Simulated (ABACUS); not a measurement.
BiSe: equation of state with PBE

Crystal: BiSe.

```
Bi Se
1.0
     0.00000    2.99500    2.99500
     2.99500    0.00000    2.99500
     2.99500    2.99500    0.00000
Bi Se
1 1
Direct
  0.00000 0.00000 0.00000
  0.50000 0.50000 0.50000
```

Measurements of this composition are mostly on another form, of space group No. 164.

| Item | Value |
| --- | --- |
| Program | ABACUS 3.10.1 |
| Task | equation of state |
| Functional | PBE |
| Potentials or basis | PseudoDojo NC SR 0.4.1 PBE standard |
| Cutoff | 1184 eV |
| Density cutoff | 4735 eV |
| Basis | plane waves |
| k mesh | 8 × 8 × 8 |
| Occupations | fermi-dirac, width 0.05 eV |
| Spin | no spin polarisation |

```json
{
 "Equilibrium volume": "29.31 Å³/atom (rough: see the caveat)",
 "Bulk modulus": "56 GPa (rough)"
}
```

Energy against volume, from the lowest point:
| volume (Å³/atom) | energy (meV/atom) |
| --- | --- |
| 25.253 | 123.62 |
| 25.791 | 88.46 |
| 26.328 | 59.91 |
| 26.865 | 37.33 |
| 27.403 | 20.16 |
| 27.940 | 7.87 |
| 28.477 | 0.00 |

All runs of the series together: 3.1 min on 4 threads of Intel(R) Xeon(R) Platinum 8259CL CPU @ 2.50GHz (Skylake/Cascade Lake), on a shared host.

Caveat: the minimum lies near or beyond the end of the volumes run.
